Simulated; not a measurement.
**LaPd₃S₄ — 105Pd nuclear quadrupole resonance**

Cell: a Materials Project structure (computed, not necessarily an observed phase).

Space group Pm-3n (No. 223); a = 6.7650 Å.

| site | Wyckoff | site symmetry | x | y | z |
| --- | --- | --- | --- | --- | --- |
| La | 2a | m-3. | 0.5000 | 0.5000 | 0.5000 |
| Pd | 6c | -4m.2 | 0.7500 | 0.0000 | 0.5000 |
| S | 8e | .32 | 0.7500 | 0.2500 | 0.2500 |

One atom of each set is listed.

Level of theory: DFT, PBE, plane waves and PAW, scalar-relativistic, 420 eV cutoff, Γ-centred 5×5×5 k-points, Fermi–Dirac smearing 0.05 eV.

105Pd: I = 5/2, Q = 660.0 mb (year-2017 value). Static lattice, zero field.

(1) The simulated lines lie at 5.42, 10.8 MHz. What are |C_Q|, η and |V_zz| at Pd?

Results:

(1) For I = 5/2 and η = 0 the lines are 3|C_Q|/20 and twice that; η pulls their ratio below 2. Here |C_Q| = 36.1 MHz, η = 0.00 and |V_zz| = 2.26 × 10²¹ V/m². The calculation gives V_zz negative; the lines don't show the sign. The site has 4 S at 2.39 Å.

An axis of threefold or higher order runs through Pd, so V_zz lies along it and η is zero.

With no gap above 0.1 eV, as in a metal, the gradients can converge slowly in k. Without spin–orbit coupling (the program notes it for Pd) the gradients can shift by some per cent, and by up to a factor of two, as the program warns. With these PAW files V_zz is typically within 2 to 3 % of all-electron values, but misses above 10 % occur on Pd.

Hardware: 1 thread of AMD EPYC 9R45 96-Core Processor (Zen 5) (x86_64; 44 cores open to the job, memory cap 2.5 GiB, no GPU), a shared host with a load of 0.6 a core. Wall time 12 s, CPU time 12 s, peak memory 0.83 GiB.
